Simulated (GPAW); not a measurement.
# Rh (Fm-3m) in GPAW: notebook

One crystal, Rh, is run at these levels: r2SCAN, PBEsol, PBEsol+D3, PBEsol+D3(BJ), PBEsol+D3(BJ)+ATM; tasks: single point, relaxation of cell and atoms.

Program: GPAW 26.7.0. These are calculated values, not measurements. Logs are shortened: lines on timing, memory, paths and dates and some standing lists are left out, and cuts for length are marked. The log counts tension as positive stress, the text compression.

### 1 Starting point

It takes space group Fm-3m (No. 225, cubic). Conventional cell: a = 3.796 Å, b = 3.796 Å, c = 3.796 Å, α = 90.00°, β = 90.00°, γ = 90.00°. Rh (site symmetry m-3m) is surrounded by 12 Rh at 2.68 Å.

### 2 Single point, r2SCAN (volume scaled by 0.96)

Input file run.py:

```python
from ase import Atoms
from ase.dft.bandgap import bandgap
from ase.io import write
from ase.units import GPa
from gpaw import GPAW, PW

atoms = Atoms(['Rh'],
              cell=[[0.0, 1.8722002341, 1.8722002341],
                    [1.8722002341, 0.0, 1.8722002341],
                    [1.8722002341, 1.8722002341, 0.0]],
              scaled_positions=[[0.0, 0.0, 0.0]],
              pbc=True)

calc = GPAW(mode=PW(450),
            xc='MGGA_X_R2SCAN+MGGA_C_R2SCAN',
            kpts={'size': (10, 10, 10), 'gamma': True},
            occupations={'name': 'fermi-dirac', 'width': 0.05},
            nbands=16,
            maxiter=120,
            txt='gpaw.txt')
atoms.calc = calc
energy = atoms.get_potential_energy()
forces = atoms.get_forces()
stress = atoms.get_stress()
calc.write('gs.gpw')
write('result.traj', atoms)
print(f'Energy: {energy:.6f} eV')
print('Forces (eV/A):')
print(forces.round(4))
print('Stress (GPa):', (stress / GPa).round(3))
print('Fermi level:', round(calc.get_fermi_level(), 4), 'eV')
print(f'Gap: {bandgap(calc)[0]:.4f} eV, direct: {bandgap(calc, direct=True)[0]:.4f} eV')
```

Potentials or basis: GPAW PAW data sets (gpaw-data 1.2.1), pw.

Run with:

```bash
$ OMP_NUM_THREADS=1 python run.py
```

gpaw.txt:

```text
__  _  _
 | _ |_)|_||  |
 |__||  | ||/\| - 26.7.0

Input parameters:
  mode=PW(ecut=450.00000000000006),
  kpts=MonkhorstPack(size=(10, 10, 10), gamma=True),
  maxiter=120,
  nbands=16,
  occupations=Occupations(name='fermi-dirac', width=0.05),
  xc=XC(name='MGGA_X_R2SCAN+MGGA_C_R2SCAN')

Diagonalizing LCAO Hamiltonian
Converting LCAO to pw mode

       Rh

Atoms  # Å, Bohr magnetons
|   | symbol |        x |        y |        z |    initial magnetic moments |
|---|--------|----------|----------|----------|-----------------------------|
| 0 |     Rh | 0.000000 | 0.000000 | 0.000000 | ( 0.0000,  0.0000,  0.0000) |

Unit cell  # Å
| periodic |        x |        y |        z |  lengths |    angles |
|----------|----------|----------|----------|----------|-----------|
|      yes | 0.000000 | 1.872200 | 1.872200 | 2.647691 | 60.000000 |
|      yes | 1.872200 | 0.000000 | 1.872200 | 2.647691 | 60.000000 |
|      yes | 1.872200 | 1.872200 | 0.000000 | 2.647691 | 60.000000 |

Number of symmetries: 48
Symmetry operations  # r_c * U_cc + t_c -> r_c
|    | kind |            matrix            |
|----|------|------------------------------|
|  0 |  σ   |  1, 0, 0,  1, 0,-1,  1,-1, 0 |
|  1 |  C2  |  1, 0, 0,  1,-1, 0,  1, 0,-1 |
|  2 |  E   |  1, 0, 0,  0, 1, 0,  0, 0, 1 |
|  3 |  σ   |  1, 0, 0,  0, 0, 1,  0, 1, 0 |
|  4 |  C4  |  1, 0,-1,  1, 0, 0,  1,-1, 0 |
|  5 |  S6  |  1, 0,-1,  1,-1, 0,  1, 0, 0 |
|  6 |  σ   |  1, 0,-1,  0, 1,-1,  0, 0,-1 |
|  7 |  C3  |  1, 0,-1,  0, 0,-1,  0, 1,-1 |
|  8 |  S6  |  1,-1, 0,  1, 0, 0,  1, 0,-1 |
|  9 |  C4  |  1,-1, 0,  1, 0,-1,  1, 0, 0 |
| 10 |  C3  |  1,-1, 0,  0,-1, 1,  0,-1, 0 |
| 11 |  σ   |  1,-1, 0,  0,-1, 0,  0,-1, 1 |
| 12 |  σ   |  0, 1, 0,  1, 0, 0,  0, 0, 1 |
| 13 |  C4  |  0, 1, 0,  0, 1,-1, -1, 1, 0 |
| 14 |  C3  |  0, 1, 0,  0, 0, 1,  1, 0, 0 |
| 15 |  S6  |  0, 1, 0, -1, 1, 0,  0, 1,-1 |
| 16 |  C2  |  0, 1,-1,  1, 0,-1,  0, 0,-1 |
| 17 |  σ   |  0, 1,-1,  0, 1, 0, -1, 1, 0 |
| 18 |  S4  |  0, 1,-1,  0, 0,-1,  1, 0,-1 |
| 19 |  C4  |  0, 1,-1, -1, 1, 0,  0, 1, 0 |
| 20 |  C3  |  0, 0, 1,  1, 0, 0,  0, 1, 0 |
| 21 |  σ   |  0, 0, 1,  0, 1, 0,  1, 0, 0 |
| 22 |  S6  |  0, 0, 1,  0,-1, 1, -1, 0, 1 |
| 23 |  C4  |  0, 0, 1, -1, 0, 1,  0,-1, 1 |
| 24 |  S4  |  0, 0,-1,  1, 0,-1,  0, 1,-1 |
| 25 |  C3  |  0, 0,-1,  0, 1,-1,  1, 0,-1 |
| 26 |  C2  |  0, 0,-1,  0,-1, 0, -1, 0, 0 |
| 27 |  S6  |  0, 0,-1, -1, 0, 0,  0,-1, 0 |
| 28 |  S4  |  0,-1, 1,  1,-1, 0,  0,-1, 0 |
| 29 |  C4  |  0,-1, 1,  0, 0, 1, -1, 0, 1 |
| 30 |  C2  |  0,-1, 1,  0,-1, 0,  1,-1, 0 |
| 31 |  σ   |  0,-1, 1, -1, 0, 1,  0, 0, 1 |
| 32 |  C3  |  0,-1, 0,  1,-1, 0,  0,-1, 1 |
| 33 |  S6  |  0,-1, 0,  0, 0,-1, -1, 0, 0 |
| 34 |  S4  |  0,-1, 0,  0,-1, 1,  1,-1, 0 |
| 35 |  C2  |  0,-1, 0, -1, 0, 0,  0, 0,-1 |
| 36 |  C2  | -1, 1, 0,  0, 1, 0,  0, 1,-1 |
| 37 |  S6  | -1, 1, 0,  0, 1,-1,  0, 1, 0 |
| 38 |  S4  | -1, 1, 0, -1, 0, 1, -1, 0, 0 |
| 39 |  C3  | -1, 1, 0, -1, 0, 0, -1, 0, 1 |
| 40 |  S6  | -1, 0, 1,  0, 0, 1,  0,-1, 1 |
| 41 |  C2  | -1, 0, 1,  0,-1, 1,  0, 0, 1 |
| 42 |  C3  | -1, 0, 1, -1, 1, 0, -1, 0, 0 |
| 43 |  S4  | -1, 0, 1, -1, 0, 0, -1, 1, 0 |
| 44 |  C2  | -1, 0, 0,  0, 0,-1,  0,-1, 0 |
| 45 |  i   | -1, 0, 0,  0,-1, 0,  0, 0,-1 |
| 46 |  σ   | -1, 0, 0, -1, 1, 0, -1, 0, 1 |
| 47 |  C2  | -1, 0, 0, -1, 0, 1, -1, 1, 0 |

BZ-sampling:
  Number of BZ points: 1000
  Number of IBZ points: 47

  Monkhorst-Pack size: [10, 10, 10]
  Monkhorst-Pack shift: [0.05, 0.05, 0.05]

K-points  # in reciprocal-cell coordinates
|     |                                coordinates |     weight |
|-----|--------------------------------------------|------------|
|   0 | (  0.00000000,   0.00000000,   0.00000000) | 0.00100000 |
|   1 | (  0.10000000,   0.10000000,   0.00000000) | 0.00600000 |
|   2 | (  0.10000000,   0.10000000,   0.10000000) | 0.00800000 |
|   3 | (  0.20000000,   0.10000000,   0.10000000) | 0.01200000 |
|   4 | (  0.20000000,   0.20000000,   0.00000000) | 0.00600000 |
|   5 | (  0.20000000,   0.20000000,   0.10000000) | 0.02400000 |
|   6 | (  0.20000000,   0.20000000,   0.20000000) | 0.00800000 |
|   7 | (  0.30000000,   0.20000000,   0.10000000) | 0.02400000 |
|   8 | (  0.30000000,   0.20000000,   0.20000000) | 0.02400000 |
|   9 | (  0.30000000,   0.30000000,   0.00000000) | 0.00600000 |
| ... |                                            |            |
|  46 | (  0.50000000,   0.50000000,   0.50000000) | 0.00400000 |

Plane wave coefficients: 296
Cutoff: 450.00000000000006 eV

Spin-components: 1 (collinear spins)
Bands:           16
Projectors:      6
Spin-degeneracy: 2
Datatype:        complex128

Parallelization:
  kpt:    1
  domain: 1
  band:   1

Density:
  Valence electrons: 15.0
  Components: 1
  Grid points: [14 14 14]
  Charge: 0.0  # |e|

Potential:
  Grid points: [14 14 14]

species:
  Rh:
    name:    Rhodium
    Z:       45.0
    valence: 15
    core:    30
    charge:  0.0  # [|e|]
    compensation charges:
      type: gauss
      rc: 0.38  # [Å]
      lmax: 2
    cutoffs:
      filter: 2.48  # [Å]
      core: 2.35  # [Å]
    projectors
    | kind |    occ | energy [eV] | rcut [Å] |
    |------|--------|-------------|----------|
    |   5s |  1.000 |      -4.297 |    1.270 |
    |   4p |  6.000 |     -50.429 |    1.381 |
    |   5p |  0.000 |      -0.852 |    1.381 |
    |   4d |  8.000 |      -5.942 |    1.244 |
    |    s |        |      22.915 |    1.270 |
    |    d |        |      21.270 |    1.244 |

    Using partial waves for Rh as LCAO basis

Reference energy: -130134.647000  # eV

eigensolver:
  PPCG
  Converge bands: occupied
  niter=2

density mixing:
  MSR1-Mixer
  Pratt-step length: 0.05
  Maximum mixing coefficient: 0.75
  Old densities: 10
  SVD Regularization: 0.005
  Good broyden scale: 1.0
  Trust region scale: 1.0
  Backstep threshold: 4.0
  History deletion threshold: 6.0
  Fourier metric: weight=20.0, sigma=0.015

occupation numbers:
  Fermi-Dirac:
    width: 0.0500  # eV

poisson solver:
  ecut: 3600.0000000000005  # eV

xc functional:
  name: MGGA_X_R2SCAN+MGGA_C_R2SCAN with 2 nearest neighbor stencil

convergence criteria:
- Maximum [total energy] change in last 3 cyles: 0.0005 eV / valence electron
- Maximum integral of absolute [dens]ity change: 0.0001 electrons / valence electron
- Maximum integral of absolute [eigenst]ate change: 4e-08 eV^2 / valence electron
maximum number of iterations: 120

SCF iterations
|iter     | |      energy | eigst |  dens |
|---------|-|-------------|-------|-------|
|iter:   1| |  -23.214386 | -0.05 |       |
|iter:   2| |  -20.031693 | -1.86 | -1.10 |
|iter:   3| |  -19.852403 | -2.75 | -1.24 |
|iter:   4| |  -19.752371 | -2.55 | -1.44 |
|iter:   5| |  -19.752053 | -3.31 | -2.03 |
|iter:   6| |  -19.752767c| -3.74 | -2.47 |
|iter:   7| |  -19.752762c| -5.23 | -2.97 |
|iter:   8| |  -19.752749c| -6.95 | -3.54 |
|iter:   9| |  -19.752748c| -7.79c| -4.11c|

Converged in 9 steps
Energy contributions relative to reference atoms: (reference = -130134.647000)

Energy contributions:
  Kinetic:           2.911954
  Coulomb:          -4.116786
  Zero:             -0.142765
  External:          0.000000
  Xc:              -18.399648
  Entropy:          -0.011006
  Spinorbit:         0.000000
  ----------------------------
  Free energy:     -19.758251
  Extrapolated:    -19.752748

dipole moment: (-11.295017, -11.295017, -11.295017)  # |e|*Ang

Fermi level: 12.556
Eigenvalues  # (at kpt = [0.000, 0.000, 0.000])
| band index |      eig [eV] | occ [0-2] |
|------------|---------------|-----------|
|          0 |       -35.334 |     2.000 |
|          1 |       -35.334 |     2.000 |
|          2 |       -35.334 |     2.000 |
|          3 |         4.038 |     2.000 |
|          4 |         9.118 |     2.000 |
|          5 |         9.118 |     2.000 |
[... 8 lines left out ...]
|         14 |        41.360 |     0.000 |
|         15 |        47.059 |     0.000 |

No gap
No difference between direct/indirect transitions

Forces  # eV/Ang
|       x |       y |       z |
|---------|---------|---------|
| 0.00000 | 0.00000 | 0.00000 |  # Rh   0

Stress tensor  # eV/Ang^3
|         x |         y |         z |
|-----------|-----------|-----------|
| -0.114084 |  0.000000 |  0.000000 |
|  0.000000 | -0.114084 |  0.000000 |
|  0.000000 |  0.000000 | -0.114084 |

# Writing to gs.gpw (mode='')
```

It took 27 s on 1 thread of AMD EPYC 7R43 (Zen 3), shared host; peak memory 0.21 GiB.

Results:

| Quantity | Value |
| --- | --- |
| Free energy | -19.7583 eV |
| Pressure | 18.3 GPa |
| Band gap on the k mesh | none (metal or under the smearing width) |

Caveat: the cutoff is short for stress and forces, so pressures can be off by a GPa or more; the PAW data sets were made with another functional, which shifts forces and pressure a little.

### 3 Relaxation of cell and atoms, PBEsol

Input file run.py:

```python
from ase import Atoms
from ase.filters import FrechetCellFilter
from ase.io import write
from ase.optimize import BFGS
from gpaw import GPAW, PW, setup_paths

setup_paths.insert(0, '.')

atoms = Atoms(['Rh'],
              cell=[[0.0, 1.89785, 1.89785],
                    [1.89785, 0.0, 1.89785],
                    [1.89785, 1.89785, 0.0]],
              scaled_positions=[[0.0, 0.0, 0.0]],
              pbc=True)

calc = GPAW(mode=PW(600),
            xc='PBEsol',
            kpts={'size': (12, 12, 12), 'gamma': True},
            occupations={'name': 'fermi-dirac', 'width': 0.05},
            nbands=16,
            convergence={'density': 1e-05, 'forces': 0.0001},
            maxiter=150,
            txt='gpaw.txt')
atoms.calc = calc
opt = BFGS(FrechetCellFilter(atoms), trajectory='relax.traj', logfile='-')
done = opt.run(fmax=0.02, steps=60)
calc.write('gs.gpw')
write('result.traj', atoms)
print('Converged:', done)
print('Cell:', atoms.cell.cellpar().round(4))
print('Volume:', round(atoms.get_volume(), 4))
print(atoms.get_scaled_positions().round(5))
```

Potentials or basis: PAW data sets generated in the run's folder for this functional, pw.

Run with:

```bash
$ gpaw-setup -f PBEsol Rh
$ OMP_NUM_THREADS=1 python run.py
```

Wall time 28 s (1 thread of Intel Xeon Platinum 8488C (Sapphire Rapids), shared host); peak memory 0.15 GiB.

The run converged. Its results:

```
Free energy                            : -8.1752 eV
Relaxed volume                         : 13.60 Å³/atom
Relaxed cell                           : a = 2.679 Å, b = 2.679 Å, c = 2.679 Å, α = 60.00°, β = 60.00°, γ = 60.00°
Space group after relaxing (to 0.05 Å) : Fm-3m (No. 225)
Energy gained by relaxing              : 0.3 meV/atom
Ionic steps                            : 2
Pressure after relaxing                : 0.1 GPa
Band gap on the k mesh                 : none (metal or under the smearing width)
```

The path:
```csv
step,energy change (eV),largest force (eV/Å),pressure (GPa),volume (Å³)
1,0.0000,0.0000,-1.44,13.67
2,-0.0003,0.0000,0.07,13.60
```

Final structure:
```
CELL_PARAMETERS angstrom
0.00000 1.89452 1.89452
1.89452 0.00000 1.89452
1.89452 1.89452 0.00000
ATOMIC_POSITIONS crystal
Rh 0.00000 0.00000 0.00000
```

Levels at points of the mesh, in eV from the Fermi level:
```csv
k point,band 3,band 4,band 5,band 6,band 7,band 8,band 9,band 10,band 11,band 12
"(0.00, 0.00, 0.00)",-46.38,-8.12,-3.16,-3.16,-3.16,-1.03,-1.03,16.27,22.02,22.02
"(0.50, 0.50, 0.00)",-46.66,-6.44,-6.06,0.54,0.99,0.99,3.19,12.33,13.61,13.61
"(0.50, 0.50, 0.50)",-46.48,-6.24,-3.24,-3.24,0.56,0.56,0.64,8.69,15.70,22.30
```

Caveat: the real-space grid changes only in steps as the cell moves.

(Continued in part 2 of 3.)
